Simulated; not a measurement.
## What moves the field gradients of Mg3V2O8?

Cell of run 1: a computed structure from the Materials Project (it need not be an observed phase).

Space group R-3m:H (No. 166); a = 5.9951, c = 13.7318 Å, γ = 120.00°.

| site | Wyckoff | site symmetry | x | y | z |
| --- | --- | --- | --- | --- | --- |
| Mg | 9e | .2/m | 0.1667 | 0.3333 | 0.3333 |
| V | 6c | 3m | 0.0000 | 0.0000 | 0.8760 |
| O6 | 18h | .m | 0.8215 | 0.1785 | 0.4155 |
| O7 | 6c | 3m | 0.0000 | 0.0000 | 0.7444 |

One atom of each set is listed; the run and its k-mesh use a cell of 13 atoms with edges of 5.74, 5.74, 5.74 Å.

Relaxed positions (PBE, cell held):

Mg (0.1667, 0.3333, 0.3333)
V (0.0000, 0.0000, 0.8760)
O6 (0.8215, 0.1785, 0.4161)
O7 (0.0000, 0.0000, 0.7443)

All runs are DFT with the program (plane waves and PAW, scalar-relativistic unless spin–orbit coupling is named, Γ-centred meshes, Fermi–Dirac smearing where given) in this cell.

Run 1: PBE, atoms as given; 420 eV, 5×5×5 k-points, smearing 0.02 eV.
Run 2: PBE, atoms relaxed; 420 eV, 5×5×5 k-points, smearing 0.02 eV.
Run 3: r2SCAN, at the relaxed atoms; 500 eV, 5×5×5 k-points, smearing 0.02 eV.

```tsv
run	Mg V_zz (η)	V V_zz (η)	O6 V_zz (η)	O7 V_zz (η)
1	1.20 (0.89)	0.083 (0.00)	2.70 (0.08)	3.87 (0.00)
```

The results of the other runs, out of order. V_zz in 10²¹ V/m².

| result | Mg V_zz (η) | V V_zz (η) | O6 V_zz (η) | O7 V_zz (η) |
| --- | --- | --- | --- | --- |
| A | -1.24 (0.95) | 0.44 (0.00) | 3.02 (0.09) | 4.13 (0.00) |
| B | 1.21 (0.98) | 0.43 (0.00) | 2.64 (0.12) | 3.92 (0.00) |

(1) Which result belongs to which run?

## Answers

(1) A is run 3, B is run 2. Taken one at a time, the functional (r2SCAN with its higher cutoff) moves the tensors on these sites by up to 0.40 (largest principal value of the change, on O6), the positions of the atoms (as given or relaxed) by 0.35 (V). On some sites the largest principal value moves to another axis from run to run, and the sign of V_zz can flip with it. On Mg η is near 1, so the change of sign is little more than a relabelling of axes.

In run 3 the atoms aren't at the calculated equilibrium (largest force 0.30 eV/Å).

Timing: 3 timed runs behind this (inputs of 13 atoms) took 17 to 39 s of wall time each, on one thread of Arm Neoverse V2. Launch command: `dft run input.yaml --threads 1 --pin off --max-ram 2560MiB --backend cpu --events-out ev --progress --plain --runs-dir out`. The hosts were shared, so the times are rough. The program was a development build.
